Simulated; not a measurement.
**CaIrO3: single point with PBE0**

**Measured values to compare with.**

From “CaIrO3: a Spin-Orbit Mott Insulator Beyond the jeff = 1/2 Ground State”, 2014, arxiv:1402.0893, for a bulk crystal of CaIrO3: band gap 0.34 eV (from transport).

The system is CaIrO3.

```xyz
10
Lattice="1.5733 -4.9345 0.0000 1.5733 4.9345 0.0000 0.0000 0.0000 7.3019" Properties=species:S:1:pos:R:3 pbc="T T T"
Ir    0.0000    0.0000    0.0000
Ir    0.0000    0.0000    3.6509
Ca    1.5733   -2.4692    1.8255
Ca    1.5733    2.4692    5.4764
O     1.5733   -1.2593    4.0197
O     1.5733    1.2593    0.3687
O     1.5733    1.2593    3.2822
O     1.5733   -1.2593    6.9332
O     1.5733    4.1884    1.8255
O     1.5733   -4.1884    5.4764
```

```json
{
  "Program": "unnamed code",
  "Task": "single point",
  "Functional": "PBE0",
  "Potentials or basis": "built-in PAW",
  "Cutoff": "420 eV (not typed: the program's choice for these potentials)",
  "k mesh": "6 × 6 × 4",
  "Occupations": "fermi-dirac, width 0.05 eV",
  "Spin": "no spin polarisation"
}
```

```json
{
  "Pressure": "-4.1 GPa",
  "Largest force": "0.589 eV/Å",
  "Band gap on the k mesh": "none (metal or under the smearing width)"
}
```

Forces in eV/Å, atoms in the order of the input:
```
Ir   0.000  0.000  0.000
Ir   0.000  0.000  0.000
Ca   0.000 -0.168  0.000
Ca   0.000  0.168  0.000
O    0.000  0.401 -0.195
O    0.000 -0.401 -0.195
O    0.000 -0.401  0.195
O    0.000  0.401  0.195
O    0.000  0.589  0.000
O    0.000 -0.589  0.000
```

Stress tensor (GPa, compression positive):
```
-0.64  0.00  0.00
 0.00 -3.42  0.00
 0.00  0.00 -8.16
```

Levels at points of the mesh, in eV from the Fermi level:
| k point | band 41 | band 42 | band 43 | band 44 | band 45 | band 46 | band 47 | band 48 | band 49 | band 50 |
| --- | --- | --- | --- | --- | --- | --- | --- | --- | --- | --- |
| (0.00, 0.00, 0.00) | -2.71 | -2.48 | -2.19 | -0.92 | -0.88 | 1.03 | 4.15 | 4.81 | 5.15 | 5.37 |
| (0.00, 0.00, -0.50) | -2.25 | -2.25 | -0.74 | -0.74 | -0.70 | -0.70 | 4.60 | 4.60 | 4.98 | 4.98 |
| (0.00, -0.50, 0.00) | -3.19 | -2.36 | -2.24 | -2.14 | -0.36 | 1.38 | 4.19 | 4.24 | 4.50 | 6.55 |
| (0.00, -0.50, -0.50) | -2.33 | -2.33 | -1.83 | -1.83 | 0.54 | 0.54 | 4.32 | 4.32 | 5.29 | 5.29 |
| (-0.50, -0.50, 0.00) | -2.72 | -2.63 | -2.38 | -0.84 | -0.79 | 0.99 | 3.82 | 5.37 | 5.38 | 5.84 |
| (-0.50, -0.50, -0.50) | -2.47 | -2.47 | -0.80 | -0.80 | -0.70 | -0.70 | 4.89 | 4.89 | 5.37 | 5.37 |

It took 4 min on 1 × NVIDIA H100 80GB HBM3 with 2 threads of AMD EPYC 7R13 Processor (Zen 3), on a shared host, peak memory 5 GiB.

Measured gap of CaIrO3: 0.34 eV (from transport; quoted in “CaIrO3: a Spin-Orbit Mott Insulator Beyond the jeff = 1/2 Ground State”, 2014, arxiv:1402.0893). This calculation gives 0.00 eV (-0.34 eV). Spin-orbit coupling on Ir is left out. The value is that of PBE0 on a finite k mesh, which can miss the band edges, without temperature or zero-point motion.

Caveat: the pressure holds a Pulay correction of +0.5 GPa for the finite cutoff; the PAW data sets come from PBE, with cores solved anew for the run's functional, which leaves a small shift of forces and pressure; the thresholds are loose for stress. Spin-orbit coupling is left out, which matters for the levels of Ir.
